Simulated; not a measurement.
The system is GeSe.

```
Se Ge
1.0
     0.00000    2.80845    2.80845
     2.80845    0.00000    2.80845
     2.80845    2.80845    0.00000
Se Ge
1 1
Direct
  0.50000 0.50000 0.50000
  0.00000 0.00000 0.00000
```

Measurements of this composition are mostly on another form, of space group No. 62.

```yaml
Program: an electronic-structure code
Task: relaxation of cell and atoms
Functional: revPBE
Dispersion: D3(BJ)
Potentials_or_basis: built-in PAW
Cutoff: "420 eV (not typed: the program's choice for these potentials)"
k_mesh: 8 × 8 × 8
Occupations: fermi-dirac, width 0.05 eV
Spin: no spin polarisation
```

At the start: volume 22.15 Å³/atom.

Problem. How do energy, volume and symmetry change on relaxing?

Solution. It ends after 5 steps and the volume is 21.34 Å³/atom (-3.7 %); space group Fm-3m (No. 225, to 0.05 Å).

The path:
| step | energy change (eV) | largest force (eV/Å) | volume (Å³) |
| --- | --- | --- | --- |
| 1 | 0.0000 | 0.0000 | 44.30 |
| 2 | -0.0086 | 0.0000 | 41.89 |
| 3 | -0.0116 | 0.0000 | 42.76 |
| 4 | -0.0116 | 0.0000 | 42.68 |
| 5 | -0.0115 | 0.0000 | 42.68 |

Final structure:
```
Se Ge
1.0
     0.00000    2.77374    2.77374
     2.77374    0.00000    2.77374
     2.77374    2.77374    0.00000
Se Ge
1 1
Direct
  0.50000 0.50000 0.50000
  0.00000 0.00000 0.00000
```

Caveat: the plane-wave basis is chosen anew once the cell has moved, so the energies of steps on either side of that aren't comparable; the PAW data sets come from PBE, with cores solved anew for the run's functional, which leaves a small shift of forces and pressure.

The revPBE+D3(BJ) cell relaxation behind this (2 atoms in its input) needed 3.8 s (wall time) on 2 threads of Intel Xeon Platinum 8488C (Sapphire Rapids), with a peak memory of 0.41 GiB. Launch command: `dft run input.yaml --threads 2 --pin off --max-ram 5632MiB --backend cpu --events-out ev --progress --plain --runs-dir out`. The host was shared, so the time is rough. The program was a development build.
